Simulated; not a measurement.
**Fe: how the settings move a single-point run**

How sensitive is a single-point run of Fe to its settings? A reference run comes first, then one run with altered input.

Computed with an electronic-structure code (reference: DFT, PBEsol, PAW with the program's default frozen-core files, scalar-relativistic, unless a step's input says otherwise).

## 1. The starting structure

The structure is triclinic, space group P-1 (No. 2). Conventional cell: a = 2.415 Å, b = 2.647 Å, c = 4.273 Å, α = 89.96°, β = 89.90°, γ = 63.01°. Around Fe (site symmetry 1) lie 12 Fe at 2.42 to 2.69 Å.

As a file:

```cif
data_structure
_symmetry_space_group_name_H-M 'P 1'
_symmetry_Int_Tables_number 1
_cell_length_a 2.4154
_cell_length_b 2.6470
_cell_length_c 4.2731
_cell_angle_alpha 89.958
_cell_angle_beta 89.903
_cell_angle_gamma 63.011
_cell_volume 24.34
loop_
_atom_site_label
_atom_site_type_symbol
_atom_site_fract_x
_atom_site_fract_y
_atom_site_fract_z
_atom_site_occupancy
Fe1 Fe 0.86300 0.77052 0.75000 1
Fe2 Fe 0.13700 0.22948 0.25000 1
```

## 2. Baseline

File input.yaml:

```yaml
crystal:
  lattice:
    - [2.4153734936, 0.0, 0.0]
    - [1.2012560615, 2.3586740141, 0.0]
    - [0.0072576999, -0.0001609533, 4.2730867543]
  atoms:
    - { symbol: Fe, position: [0.86300463, 0.77051534, 0.7500009], spin: 2.5, spin_axis: [1.0, 0.0, 0.0] }
    - { symbol: Fe, position: [0.13699537, 0.22948466, 0.2499991], spin: 2.5, spin_axis: [1.0, 0.0, 0.0] }
magnetization:
  noncollinear: true
  spin_spiral: { q: [0.0, 0.0, 0.0] }
kpoints:
  mp_grid: { grid: [12, 11, 6] }
scf:
  occupations: { method: fermi_dirac, width: 0.05 }
  lower_state_search: "off"
hamiltonian:
  xc: pbesol
  pseudopotentials: { kind: paw }
output:
  eigenvalues: false
```

The run is started by

```bash
$ dft run input.yaml --threads 2 --pin off --max-ram 4096MiB --backend cpu --events-out ev --progress --plain --runs-dir out
```

Excerpt of the output:

```text
[...]
Basis set: ecut = 420 eV, 467 PW (Γ)
[...]
k-points: 398 of 792
[...]
SCF iter   1: F=—  HF=-8897.065054 eV  |F-HF|=—  |Δ(HF+E_count)|=         —  Δρ=6.92e-2  dr2=6.85e-1  dr2_m=1.01e-1  ethr=2.13e-3  |M|=4.75e0 ∫|m|=4.77e0 μB  |m|>n=0.0e0 m-floor=0.0e0 τ_xc=3.1e-15 mc-row=0.0e0  β_m=1.00  ⟨swp⟩=1.0  Hψ=67832  notcnv=0
preconditioner: auto → none  [metal: Δε(μ)=0.001 eV  Ē_g=4.255 eV  σ=0.050 eV  W_gap=0.01  n_scr=4 (ndim 8)  ℏωp=30.1 eV  f_vac=0.000  D(μ)=2.69/eV (n_scr^D=36)]
SCF iter   2: F=—  HF=-8897.116887 eV  |F-HF|=—  |Δ(HF+E_count)|=   5.18e-2  Δρ=3.53e-2  dr2=1.88e-2  dr2_m=6.95e-2  ethr=2.13e-3  |M|=4.87e0 ∫|m|=4.98e0 μB  |m|>n=0.0e0 m-floor=0.0e0 τ_xc=2.2e-9 mc-row=0.0e0  β_m=1.00  ⟨swp⟩=2.1  Hψ=25509  notcnv=0
[...]
SCF iter  10: F=-8897.233505 eV  HF=-8897.233505 eV  |F-HF|=7.31e-9  |Δ(HF+E_count)|=   3.21e-6  Δρ=3.35e-5  dr2=6.97e-8  dr2_m=6.25e-8  ethr=3.13e-10  |M|=5.00e0 ∫|m|=5.18e0 μB  |m|>n=0.0e0 m-floor=0.0e0 τ_xc=3.0e-9 mc-row=0.0e0  β_m=0.87  ⟨swp⟩=2.1  Hψ=51825
SCF iter  11: F=-8897.233505 eV  HF=-8897.233505 eV  |F-HF|=8.01e-9  |Δ(HF+E_count)|=   5.06e-8  Δρ=9.65e-6  dr2=1.01e-8  dr2_m=1.64e-9  ethr=2.18e-10  |M|=5.00e0 ∫|m|=5.18e0 μB  |m|>n=0.0e0 m-floor=0.0e0 τ_xc=1.4e-9 mc-row=0.0e0  ⟨swp⟩=1.0  Hψ=44705  notcnv=0
[...]
SCF converged after 11 iterations
Magnetization: |M| = 5.0023 μB,  M = (+5.0023, +0.0000, +0.0000) μB
[...]
Free energy (F): -8897.233505 eV
[...]
E sigma→0 (E₀):  -8897.224918 eV
[...]
Fermi energy:    17.088580 eV
[...]
```

Wall time 81 s (2 threads of Arm Neoverse V1, shared host); peak memory 0.85 GiB.

## 3. Variant: mp_grid.grid [6, 5, 3]

Changes to input.yaml since step 2:

```diff
@@ -12,3 +12,3 @@
 kpoints:
-  mp_grid: { grid: [12, 11, 6] }
+  mp_grid: { grid: [6, 5, 3] }
 scf:
```

The run is started by

```bash
$ dft run input.yaml --threads 2 --pin off --max-ram 4096MiB --backend cpu --events-out ev --progress --plain --runs-dir out
```

Standard output (excerpt; [...] marks lines left out):

```text
settings of this run that can trade accuracy for cost: output.eigenvalues: false. Do not mix this run's numbers with those of runs without the same settings; the input reference describes each key
[...]
Pseudopotentials: kind: paw
Pseudopotential: Fe, paw, valence charge 16, recommended cutoff 420 eV (normal)
Functional definition: PBEsol
[...]
Crystal: 2 atoms, lattice volume = 24.344 Å³
Basis set: ecut = 420 eV, 467 PW (Γ)
Bands: 40, of which v1, the nominal top of the filled ones, is band 32 counted from 1 (31 counted from 0)
Symmetry: 2 space group operations
k-points: 46 of 90
Spin spiral: q = (0, 0, 0) of the reciprocal vectors; moments are told in the frame that turns with it, a site's in that at the site
[...]
Starting moments: Σ|m| = 5 μB on 2 of 2 sites
[...]
SCF iter   1: F=—  HF=-8897.081423 eV  |F-HF|=—  |Δ(HF+E_count)|=         —  Δρ=7.10e-2  dr2=7.22e-1  dr2_m=1.05e-1  ethr=2.25e-3  |M|=4.74e0 ∫|m|=4.76e0 μB  |m|>n=0.0e0 m-floor=0.0e0 τ_xc=3.1e-15 mc-row=0.0e0  β_m=1.00  ⟨swp⟩=1.0  Hψ=7874  notcnv=0
[...]
spin-set hold released at iteration 4 (site moments contracting): the magnetisation degrees of freedom join the quasi-Newton model from the next iteration; the mixer history was flushed
[...]
SCF iter  12: F=-8897.248665 eV  HF=-8897.248665 eV  |F-HF|=2.26e-9  |Δ(HF+E_count)|=   7.69e-8  Δρ=8.80e-6  dr2=8.23e-9  dr2_m=4.32e-9  ethr=3.13e-10  |M|=5.07e0 ∫|m|=5.22e0 μB  |m|>n=0.0e0 m-floor=0.0e0 τ_xc=6.3e-9 mc-row=0.0e0  ⟨swp⟩=1.2  Hψ=4565  notcnv=0
[...]
SCF converged after 12 iterations
Magnetization: |M| = 5.0655 μB,  M = (+5.0655, -0.0000, +0.0000) μB
Absolute magnetization: 5.2234 μB (∫|m|, with the PAW one-centre terms)
  site 0: m = (+2.5344, -0.0000, +0.0000) μB, |m| = 2.5344 μB  (R = 1.00 Å)
  site 1: m = (+2.5344, -0.0000, +0.0000) μB, |m| = 2.5344 μB  (R = 1.00 Å)
Free energy (F): -8897.248665 eV
[...]
E sigma→0 (E₀):  -8897.239006 eV
Entropy (-TS):   -0.019317 eV (-9.659 meV/atom)
Fermi energy:    17.008807 eV
[...]
settings of this run that can trade accuracy for cost: output.eigenvalues: false. Do not mix this run's numbers with those of runs without the same settings; the input reference describes each key
```

Wall time 8.8 s (2 threads of Arm Neoverse V1, shared host); peak memory 0.35 GiB.

Changing the k-point mesh moves the energy by -7.6 meV/atom. Sampling errors of the energy have no fixed sign. Cost: 12 SCF cycles against 11, 8.8 s against 81 s. The variant is not converged in its settings.

## 4. All runs together

| run | ending | energy change | abs. moment (μB) | cycles | time |
| --- | --- | --- | --- | --- | --- |
| reference | converged | 0 | 5.18 | 11 | 81 s |
| 1: mp_grid.grid [6, 5, 3] | converged | -7.6 meV/atom | 5.22 | 12 | 8.8 s |

Residual by cycle in the longest SCF loop of each run; runs are numbered as in the table. The quantity is the density residual dr2, in eV.

```csv
cycle,reference,run 1
1,0.685,0.722
2,0.0188,0.0167
3,0.0143,0.0152
4,4.4e-4,5.9e-4
5,4.8e-4,2.8e-4
6,0.00543,6.3e-5
7,0.0053,0.00151
8,7.9e-6,4.2e-4
9,3.1e-6,1.1e-5
10,7.0e-8,8.1e-7
11,1.0e-8,3.5e-7
12,-,8.2e-9
```

What this shows: Changing the k-point mesh moves the energy by -7.6 meV/atom. The energy is not variational in the mesh, so the sign tells nothing. Cost: 12 SCF cycles against 11, 8.8 s against 81 s.
